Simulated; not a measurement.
# HfPd (Pm-3m): further runs

The runs below take HfPd through single point, with PBE.

Everything below comes from runs of the program. Logs are shortened: lines on timing, memory, paths and dates and some standing lists are left out, and cuts for length are marked.

### 1 The structure

It takes space group Pm-3m (No. 221, cubic). Conventional cell: a = 3.306 Å, b = 3.306 Å, c = 3.306 Å, α = 90.00°, β = 90.00°, γ = 90.00°. Around Hf (site symmetry m-3m) lie 8 Pd at 2.86 Å. Around Pd (site symmetry m-3m) lie 8 Hf at 2.86 Å.

The cell comes from a database or a generator and needn't be the stable form of this composition.

### 2 Single point, PBE

Input file input.yaml:

```yaml
crystal:
  lattice:
    - [3.30558441, 0.0, 0.0]
    - [0.0, 3.30558441, 0.0]
    - [0.0, 0.0, 3.30558441]
  atoms:
    - { symbol: Hf, position: [0.0, 0.0, 0.0] }
    - { symbol: Pd, position: [0.5, 0.5, 0.5] }
kpoints:
  mp_grid: { grid: [8, 8, 8] }
scf:
  occupations: { method: gaussian, width: 0.012 }
hamiltonian:
  xc: pbe
  pseudopotentials: { kind: all_electron, lapw: { basis_error: 0.001 } }
output:
  forces: true
  stress: true
  eigenvalues: true
```

Potentials or basis: all-electron LAPW, scalar-relativistic.

Run with:

```bash
$ dft run input.yaml --threads 1 --pin off --max-ram 3072MiB --backend cpu --events-out ev --progress --plain --runs-dir out
```

Log:

```text
Warning: RAYON_NUM_THREADS=1 ignored (pool sized by the plan → 1); use --threads N
LAPW: plane waves up to 8.187 Å⁻¹, error target 1.0e-3 eV per atom; small_component_spin mean_spin; Pd in spheres of 1.402 Å, 28 of its electrons in bands, Dirac shells []; Hf in spheres of 1.460 Å, 36 of its electrons in bands, Dirac shells [] (how accurate: hamiltonian.pseudopotentials.lapw.basis_error, Limitations)
Engine: dft, aarch64-unknown-linux-gnu
Pseudopotentials: kind: all_electron
Pseudopotential: Hf, LAPW, valence charge 36, lapw/all_electron/scalar/gaussian/Hf, Koelling and Harmon's equation, gaussian nucleus
Pseudopotential: Pd, LAPW, valence charge 28, lapw/all_electron/scalar/gaussian/Pd, Koelling and Harmon's equation, gaussian nucleus
Functional definition: PBE
  parameter kappa = 0.804
  parameter beta = 0.06672455060314922
  exchange = pbe_x(kappa = kappa, mu = beta*pi^2/3)
  correlation = pbe_c(beta = beta)
Crystal: 2 atoms, lattice volume = 36.120 Å³
Basis set: ecut = 255.38896105685075 eV, 341 PW (Γ), exchange–correlation at level 2
Bands: 39, of which v1, the nominal top of the filled ones, is band 32 counted from 1 (31 counted from 0)
Symmetry: 48 space group operations
Space group: Pm-3m (ITA 221), of the structure as read, at distance tolerance 3.3e-5 Å
k-points: 35 of 512
Non-local potential: Hf, projectors of the file, none
Non-local potential: Pd, projectors of the file, none
Initial density: superposition of atomic densities (chi_scale 0.1, normalization cell, long waves kept (reshape's long-wave potential 0.00 eV rms))
Initial wavefunctions: plane waves of lowest kinetic energy (no species holds an atomic orbital)
Functional: x = pbe(κ = 0.804, μ = 0.2195149727645171), c = pbe(β = 0.06672455060314922)
iter 1 solved again at ethr=9.75e-3 eV; its pass at ethr=1.00e-1 eV (dr2=6.24e0 eV) is discarded
SCF iter   1: F=—  HF=-547561.395820 eV  |F-HF|=—  |Δ(HF+E_count)|=         —  Δρ=1.02e-1  dr2=6.24e0  ethr=9.75e-3  ⟨swp⟩=2.0  Hψ=8254  notcnv=0
preconditioner: auto → Resta (q_TF=auto, 3.001 Å⁻¹)  ε∞=5.6  [insulator: Δε(μ)=0.042 eV  Ē_g=16.782 eV  σ=0.012 eV  W_gap=0.76  n_scr=18 (ndim 8)  ℏωp=36.0 eV  f_vac=0.000  D(μ)=3.33/eV (n_scr^D=32)  ε∞_Penn≈5.6]
SCF iter   2: F=—  HF=-547565.552990 eV  |F-HF|=—  |Δ(HF+E_count)|=    4.16e0  Δρ=8.77e-2  dr2=5.40e0  ethr=9.75e-3  ⟨swp⟩=2.7  Hψ=3933  notcnv=0
SCF iter   3: F=—  HF=-547558.791288 eV  |F-HF|=—  |Δ(HF+E_count)|=    6.76e0  Δρ=3.70e-2  dr2=1.01e0  ethr=8.43e-3  ⟨swp⟩=2.0  Hψ=3885  notcnv=0
iter 4 solved again at ethr=2.65e-5 eV; its pass at ethr=1.57e-3 eV (dr2=1.69e-2 eV) is discarded
SCF iter   4: F=—  HF=-547558.135838 eV  |F-HF|=—  |Δ(HF+E_count)|=   6.55e-1  Δρ=6.76e-3  dr2=1.69e-2  ethr=2.65e-5  ⟨swp⟩=2.0  Hψ=7026  notcnv=0
SCF iter   5: F=—  HF=-547558.140808 eV  |F-HF|=—  |Δ(HF+E_count)|=         —  Δρ=5.69e-3  dr2=1.45e-2  ethr=2.64e-5  ⟨swp⟩=2.0  Hψ=4231  notcnv=0
the basis was enlarged: its passes take 69.5 KiB over the memory plan, 1 of 1 planned eigensolver slots
SCF iter   6: F=—  HF=-547558.134133 eV  |F-HF|=—  |Δ(HF+E_count)|=   6.67e-3  Δρ=1.66e-3  dr2=1.96e-3  ethr=2.27e-5  ⟨swp⟩=2.0  Hψ=4232  notcnv=0
SCF iter   7: F=—  HF=-547558.133658 eV  |F-HF|=—  |Δ(HF+E_count)|=   4.75e-4  Δρ=5.62e-4  dr2=1.93e-4  ethr=3.06e-6  ⟨swp⟩=2.0  Hψ=4007  notcnv=0
SCF iter   8: F=—  HF=-547558.133391 eV  |F-HF|=—  |Δ(HF+E_count)|=   2.67e-4  Δρ=3.82e-4  dr2=9.39e-5  ethr=3.02e-7  ⟨swp⟩=2.0  Hψ=3990  notcnv=0
SCF iter   9: F=—  HF=-547558.133352 eV  |F-HF|=—  |Δ(HF+E_count)|=   3.85e-5  Δρ=9.49e-5  dr2=5.26e-6  ethr=1.47e-7  ⟨swp⟩=2.0  Hψ=3990  notcnv=0
SCF iter  10: F=—  HF=-547558.133350 eV  |F-HF|=—  |Δ(HF+E_count)|=   1.88e-6  Δρ=1.51e-5  dr2=8.46e-8  ethr=8.21e-9  ⟨swp⟩=2.0  Hψ=3990  notcnv=0
SCF iter  11: F=-547558.133350 eV  HF=-547558.133350 eV  |F-HF|=5.01e-9  |Δ(HF+E_count)|=   3.82e-8  Δρ=3.31e-6  dr2=6.40e-9  ethr=1.32e-10  ⟨swp⟩=2.0  Hψ=3990  notcnv=0
SCF 1 converged in 11 iterations: F = -547558.133350 eV  dr2 = 6.40e-9
SCF converged after 11 iterations
Free energy (F): -547558.133350 eV
Harris-Foulkes:  -547558.133350 eV  (|F-HF|=5.01e-9)
Internal energy: -547558.133199 eV  (E = F + TS)
E sigma→0 (E₀):  -547558.133275 eV
Entropy (-TS):   -0.000151 eV (-0.076 meV/atom)
Fermi energy:    21.871148 eV
--- Per-component energies (eV) ---
  E_band       = -4876.874494
  E_kinetic    = 599779.722710
  E_xc         = -12338.195726
  E_electrostatic = -1134999.660183  (all electrons and nuclei)
  E_smearing   = -0.000151  (= −TS)
  E_closure    = 0.000000  (closes the sum)
  E_atoms      = -547545.883114  (free atoms, spherical and without spin; not in F)
  Σ components = -547558.133350   (vs F -547558.133350, Δ=0.00e0)
  Basis errors (estimates in eV, not in F): energy 2.7e-4 per atom: plane waves 2.2e-4 (1.2e-4 summed), levels above the bands 0.0e0, relativity 6.3e-8, radial functions 4.4e-5, core shells 1.4e-6; eigenvalues (radial functions only) 1.9e-6; not estimated: angular momenta, meshes, grids; target (lapw.basis_error) 1.0e-3; muffin-tin radii Pd 1.402 Å, Hf 1.460 Å
--- Forces (eV/Å), atoms counted from 1 ---
  atom   1  Hf    -0.00000000     0.00000000     0.00000000
  atom   2  Pd     0.00000000    -0.00000000    -0.00000000
  max |Σ_I F_I| component: 1.84e-30 eV/Å
--- Stress (GPa, compression-positive) ---
        3.937119       0.000000       0.000000
        0.000000       3.937119       0.000000
        0.000000       0.000000       3.937119
  P = ⅓ Tr σ = 3.9371 GPa (39.371 kbar)
--- Band table (eV; the first three rows and the last of 35) ---
  k-point 0: bands = ["-303.4307", "-303.4307", "-303.4307", "-303.4175", "-303.4175", "-179.9894", "-179.9894", "-179.9759", "-179.9759", "-179.9759", "-63.1283", "-40.5452", "-28.8372", "-28.8372", "-28.8372", "-9.0584", "-9.0584", "-9.0584", "9.5055", "9.5055", "9.5055", "9.5103", "9.5103", "9.5103", "9.5289", "13.9969", "16.7500", "16.7500", "18.7682", "18.7682", "18.7682", "22.7644", "22.7644", "26.4780", "26.4780", "26.4780", "29.2907", "29.2907", "29.2907"]
  k-point 1: bands = ["-303.4307", "-303.4307", "-303.4307", "-303.4175", "-303.4175", "-179.9894", "-179.9894", "-179.9759", "-179.9759", "-179.9759", "-63.1281", "-40.5436", "-28.8408", "-28.8368", "-28.8368", "-9.1032", "-9.0559", "-9.0559", "9.5031", "9.5054", "9.5064", "9.5064", "9.5117", "9.5117", "9.5272", "14.3010", "16.8680", "16.9256", "18.7402", "18.7402", "18.8187", "22.5490", "22.8224", "25.5572", "25.5572", "26.3622", "28.3369", "30.5122", "30.5122"]
  k-point 2: bands = ["-303.4307", "-303.4307", "-303.4307", "-303.4175", "-303.4175", "-179.9894", "-179.9894", "-179.9759", "-179.9759", "-179.9759", "-63.1276", "-40.5399", "-28.8497", "-28.8358", "-28.8358", "-9.2099", "-9.0499", "-9.0499", "9.4942", "9.4974", "9.5061", "9.5061", "9.5178", "9.5178", "9.5231", "15.1523", "17.1900", "17.3450", "18.6799", "18.6799", "18.9455", "21.9959", "22.6682", "24.2794", "24.2794", "26.0812", "27.0432", "32.6887", "32.6887"]
  k-point 34: bands = ["-303.4307", "-303.4307", "-303.4307", "-303.4175", "-303.4175", "-179.9894", "-179.9894", "-179.9759", "-179.9759", "-179.9759", "-63.1245", "-40.5113", "-28.8592", "-28.8592", "-28.8592", "-9.2921", "-9.2921", "-9.2921", "9.4970", "9.4970", "9.4970", "9.5074", "9.5263", "9.5263", "9.5263", "17.8490", "17.8490", "17.8490", "19.8303", "19.8303", "19.8684", "19.8684", "19.8684", "26.9077", "27.4618", "27.4618", "29.7182", "29.7182", "29.7182"]
```

It took 16 s on 1 thread of Arm Neoverse V2, shared host; peak memory 0.34 GiB.

What came out:

```yaml
Free_energy: -547558.1334 eV
Pressure: 3.9 GPa
Band_gap_on_the_k_mesh: none (metal or under the smearing width)
```

The run has no spin-orbit coupling, so splittings on Hf are missing.

### 3 Single point, PBE

input.yaml, as its differences from that of step 2:

```diff
@@ -11,3 +11,3 @@
 scf:
-  occupations: { method: gaussian, width: 0.012 }
+  occupations: { method: gaussian, width: 0.015 }
 hamiltonian:
```

Potentials or basis: all-electron LAPW, scalar-relativistic.

Run with:

```bash
$ dft run input.yaml --threads 1 --pin off --max-ram 3072MiB --backend cpu --events-out ev --progress --plain --runs-dir out
```

Run time: 16 s. Hardware: 1 thread of Arm Neoverse V2, shared host; peak memory 0.34 GiB.

Results (log left out):

* Free energy: -547558.1334 eV
* Pressure: 3.9 GPa
* Band gap on the k mesh: none (metal or under the smearing width)

Levels at points of the mesh, in eV from the Fermi level:
```csv
k point,band 29,band 30,band 31,band 32,band 33,band 34,band 35,band 36
"(0.00, 0.00, 0.00)",-3.10,-3.10,-3.10,0.89,0.89,4.61,4.61,4.61
"(0.00, 0.00, -0.50)",-3.26,-3.26,-2.73,-0.83,-0.80,1.21,1.21,3.81
"(0.00, -0.50, -0.50)",-4.01,-2.08,-0.98,0.61,0.61,1.47,4.04,4.04
"(-0.50, -0.50, -0.50)",-2.04,-2.04,-2.00,-2.00,-2.00,5.04,5.59,5.59
```
